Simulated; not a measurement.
ScAs:

```
As Sc
1.0
     0.00000    2.73200    2.73200
     2.73200    0.00000    2.73200
     2.73200    2.73200    0.00000
As Sc
1 1
Direct
  0.50000 0.50000 0.50000
  0.00000 0.00000 0.00000
```

Base run:

```yaml
Program: an electronic-structure code
Functional: RPBE
Potentials_or_basis: built-in PAW
Cutoff: "420 eV (not typed: the program's choice for these potentials)"
k_mesh: 8 × 8 × 8
Occupations: fermi-dirac, width 0.05 eV
Spin: no spin polarisation
```

Its results: band gap on the k mesh none (metal or under the smearing width); pressure 3.4 GPa.

**Question.** After a change of settings the same cell gave: band gap on the k mesh none (metal or under the smearing width); pressure 2.8 GPa. Which change was it?
A. functional from RPBE to revPBE
B. functional from RPBE to BLYP
C. functional from RPBE to r2SCAN; cutoff from 420 eV (not typed: the program's choice for these potentials) to 500 eV (not typed: the program's choice for these potentials)

**Answer.** A.

Caveats: the PAW data sets come from PBE, with cores solved anew for the run's functional, which leaves a small shift of forces and pressure.

Runs at the PBE level aren't shown here.

Wall-clock times with 2 atoms in the input: RPBE band structure, 0.75 s; revPBE band structure, 0.76 s; BLYP band structure, 0.82 s; r2SCAN band structure, 1.7 s. They ran on 2 threads of AMD EPYC 9R45 (Zen 5). The times give a sense of scale, and aren't a controlled comparison. The hosts were shared, and the program was a development build.
